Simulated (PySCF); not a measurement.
# MoP (P-6m2) in PySCF: settings compared, part 2 of 2

PySCF 2.14.0.

## 6. Single point, PBEsol, 14.07 Å³/atom (volume scaled by 0.98)

The input, run.py:

```python
import json
import numpy as np
from pyscf.pbc import gto, scf, dft, df

cell = gto.Cell()
cell.basis = {'Mo': 'DZVP-MOLOPT-SR-GTH-q14', 'P': 'DZVP-MOLOPT-SR-GTH-q5'}
cell.pseudo = {'Mo': 'GTH-PBE-q14', 'P': 'GTH-PBE-q5'}
cell.fromfile('MoP.cif')
cell.ke_cutoff = 76  # hartree
cell.exp_to_discard = 0.02
cell.precision = 1e-08
cell.space_group_symmetry = True
cell.symmorphic = False
cell.max_memory = 5040  # MB
cell.verbose = 4
cell.build()

res = {}
kpts = cell.make_kpts([4, 4, 4], space_group_symmetry=True, time_reversal_symmetry=True)
cell.space_group_symmetry = False  # the mesh holds the operations; no search on the supercells of the integral code
mf = dft.KRKS(cell, kpts, xc='pbesol')
mf = mf.multigrid_numint()
mf = mf.smearing(sigma=0.00183747, method='fermi')  # hartree
mf.conv_tol = 1e-07
mf.max_cycle = 60

mf.kernel()
res.update(converged=bool(mf.converged), e_tot=mf.e_tot, nelec=cell.nelectron, nao=cell.nao, mesh=list(map(int, cell.mesh)), a=cell.lattice_vectors().tolist(), coords=cell.atom_coords().tolist(),
           mo_energy=[np.real(x).tolist() for x in mf.mo_energy], mo_occ=[np.real(x).tolist() for x in mf.mo_occ])
res.update(e_free=mf.e_free, e_zero=mf.e_zero)
res.update(kpts=kpts.kpts_scaled_ibz.tolist(), weights=kpts.weights_ibz.tolist())
res['parts'] = {k: float(np.real(v)) for k, v in mf.scf_summary.items() if np.isscalar(v)}
json.dump(res, open('results.json', 'w'))
if not mf.converged:
    raise SystemExit('SCF not converged')

print('levels (eV)')
for i, kp in enumerate(res['kpts'][:40]):
    print('k %7.4f %7.4f %7.4f  ' % tuple(kp), ' '.join('%.3f' % (x * 27.211386) for x in res['mo_energy'][i][:15]))

mf = mf.to_khf()  # unfold to the whole mesh
kpts = mf.kpts
# Mulliken populations
dm, s = np.asarray(mf.make_rdm1()), np.asarray(mf.get_ovlp())
sites = cell.aoslice_by_atom()[:, 2:]
tot = np.einsum('kij,kji->i', dm, s).real / len(kpts)
res['mulliken'] = [cell.atom_charge(i) - tot[a0:a1].sum() for i, (a0, a1) in enumerate(sites)]
print('Mulliken charges', np.round(res['mulliken'], 5))
res['done'] = True
json.dump(res, open('results.json', 'w'))
```

The input, MoP.cif:

```cif
data_MoP
_cell_length_a 3.20136848
_cell_length_b 3.20136848
_cell_length_c 3.16958325
_cell_angle_alpha 90.00000000
_cell_angle_beta 90.00000000
_cell_angle_gamma 120.00000000
_space_group_name_H-M_alt 'P1'
_space_group_name_Hall 'P 1'
_space_group_IT_number 1
loop_
_space_group_symop_operation_xyz
'x,y,z'
loop_
_atom_site_label
_atom_site_type_symbol
_atom_site_symmetry_multiplicity
_atom_site_Wyckoff_symbol
_atom_site_fract_x
_atom_site_fract_y
_atom_site_fract_z
_atom_site_occupancy
Mo1 Mo 1 a 0.0000000000 0.0000000000 0.0000000000 1
P1 P 1 a 0.3333333333 0.6666666667 0.5000000000 1
```

Potentials or basis: DZVP-MOLOPT-SR/GTH-PBE (potentials made for PBE).

The run is started by

```console
$ OMP_NUM_THREADS=4 python -u run.py > log
```

The run converged. Its results:

| Quantity | Value |
| --- | --- |
| Free energy | -2035.0727 eV |
| Band gap on the k mesh | none (metal or under the smearing width) |
| Mulliken charges | Mo -0.32; P +0.32 e |

Caveat: the k mesh is coarse (spacing up to 0.57 Å⁻¹), so the values aren't converged; Mulliken charges move with the basis; the potentials were made for another functional, which shifts forces and pressure; the basis of atomic orbitals isn't converged, which shifts pressures, moduli and gaps.

## 7. Single point, PBEsol, 14.35 Å³/atom

run.py is that of step 6.

Changes to MoP.cif since step 6:

```diff
@@ -1,5 +1,5 @@
 data_MoP
-_cell_length_a 3.20136848
-_cell_length_b 3.20136848
-_cell_length_c 3.16958325
+_cell_length_a 3.22300000
+_cell_length_b 3.22300000
+_cell_length_c 3.19100000
 _cell_angle_alpha 90.00000000
```

The run is started by

```console
$ OMP_NUM_THREADS=4 python -u run.py > log
```

Results (log left out):

* Free energy: -2035.0727 eV
* Band gap on the k mesh: none (metal or under the smearing width)
* Mulliken charges: Mo -0.31; P +0.31 e

Caveat: the k mesh is coarse (spacing up to 0.56 Å⁻¹), so the values aren't converged; Mulliken charges move with the basis; the potentials were made for another functional, which shifts forces and pressure; the basis of atomic orbitals isn't converged, which shifts pressures, moduli and gaps.

## 8. Single point, PBEsol, 14.64 Å³/atom (volume scaled by 1.02)

run.py is that of step 7.

Changes to MoP.cif since step 7:

```diff
@@ -1,5 +1,5 @@
 data_MoP
-_cell_length_a 3.22300000
-_cell_length_b 3.22300000
-_cell_length_c 3.19100000
+_cell_length_a 3.24434499
+_cell_length_b 3.24434499
+_cell_length_c 3.21213307
 _cell_angle_alpha 90.00000000
```

The run is started by

```console
$ OMP_NUM_THREADS=4 python -u run.py > log
```

The run converged. Its results:

* Free energy: -2035.0566 eV
* Band gap on the k mesh: none (metal or under the smearing width)
* Mulliken charges: Mo -0.29; P +0.29 e

Caveat: the k mesh is coarse (spacing up to 0.56 Å⁻¹), so the values aren't converged; Mulliken charges move with the basis; the potentials were made for another functional, which shifts forces and pressure; the basis of atomic orbitals isn't converged, which shifts pressures, moduli and gaps.

## 9. Single point, PBEsol, 14.93 Å³/atom (volume scaled by 1.04)

run.py is that of step 8.

Changes to MoP.cif since step 8:

```diff
@@ -1,5 +1,5 @@
 data_MoP
-_cell_length_a 3.24434499
-_cell_length_b 3.24434499
-_cell_length_c 3.21213307
+_cell_length_a 3.26541276
+_cell_length_b 3.26541276
+_cell_length_c 3.23299166
 _cell_angle_alpha 90.00000000
```

Potentials or basis: DZVP-MOLOPT-SR/GTH-PBE (potentials made for PBE).

The run is started by

```console
$ OMP_NUM_THREADS=4 python -u run.py > log
```

It converged, with:

```
Free energy            : -2035.0251 eV
Band gap on the k mesh : none (metal or under the smearing width)
Mulliken charges       : Mo -0.28; P +0.28 e
```

Caveat: the k mesh is coarse (spacing up to 0.56 Å⁻¹), so the values aren't converged; Mulliken charges move with the basis; the potentials were made for another functional, which shifts forces and pressure; the basis of atomic orbitals isn't converged, which shifts pressures, moduli and gaps.

## 10. Single point, PBEsol, 15.21 Å³/atom (volume scaled by 1.06)

run.py is that of step 9.

Changes to MoP.cif since step 9:

```diff
@@ -1,5 +1,5 @@
 data_MoP
-_cell_length_a 3.26541276
-_cell_length_b 3.26541276
-_cell_length_c 3.23299166
+_cell_length_a 3.28621213
+_cell_length_b 3.28621213
+_cell_length_c 3.25358452
 _cell_angle_alpha 90.00000000
```

The run is started by

```console
$ OMP_NUM_THREADS=4 python -u run.py > log
```

Results (log left out):

- Free energy: -2034.9803 eV
- Band gap on the k mesh: none (metal or under the smearing width)
- Mulliken charges: Mo -0.27; P +0.27 e

Caveat: the k mesh is coarse (spacing up to 0.55 Å⁻¹), so the values aren't converged; Mulliken charges move with the basis; the potentials were made for another functional, which shifts forces and pressure; the basis of atomic orbitals isn't converged, which shifts pressures, moduli and gaps.

## 11. Equation of state, PBEsol

Potentials or basis: DZVP-MOLOPT-SR/GTH-PBE (potentials made for PBE).

This step only gathers the single runs of the series.

Results:

- Equilibrium volume: 14.21 Å³/atom
- Bulk modulus at fixed shape and positions: 241 GPa
- Pressure derivative of the bulk modulus: 4.1

Energy against volume, from the lowest point:
```tsv
volume (Å³/atom)	energy (meV/atom)
13.492	28.81
13.779	9.25
14.066	0.00
14.353	0.00
14.640	8.04
14.927	23.77
15.214	46.20
```

Caveat: the k mesh is coarse (spacing up to 0.56 Å⁻¹), so the values aren't converged; the potentials were made for another functional, which shifts forces and pressure; the cell was scaled at fixed shape and fractional positions, which overstates the stiffness of a crystal with free parameters, most of all of layers and chains; the basis of atomic orbitals isn't converged, which shifts pressures, moduli and gaps.

## 12. Summary

| task | level | band path | conv_tol | max_cycle | gap on the mesh (eV) |
| --- | --- | --- | --- | --- | --- |
| band structure | PBE | GMKGALHA,LM,KH | 1e-07 Ha | 60 | none |
| band structure | r2SCAN | GMKGALHA,LM,KH | 1e-07 Ha | 60 | none |
| equation of state | PBEsol | - | - | - | - |

Alike in all rows: potentials or basis DZVP-MOLOPT-SR/GTH-PBE (potentials made for PBE); no spin polarisation; cell as given; k mesh 4 × 4 × 4; smearing fermi-dirac 0.05 eV; the mesh is coarse, so values aren't converged.

Caveats: all runs use coarse meshes; the basis of atomic orbitals isn't converged, which shifts pressures, moduli and gaps; the potentials were made for another functional, which shifts forces and pressure (some runs); meta-GGAs need a finer uniform grid than this (some runs); the cell was scaled at fixed shape and fractional positions, which overstates the stiffness of a crystal with free parameters, most of all of layers and chains (some runs).

Total energies depend on the potentials used, so only differences within one code and one set of settings carry meaning.
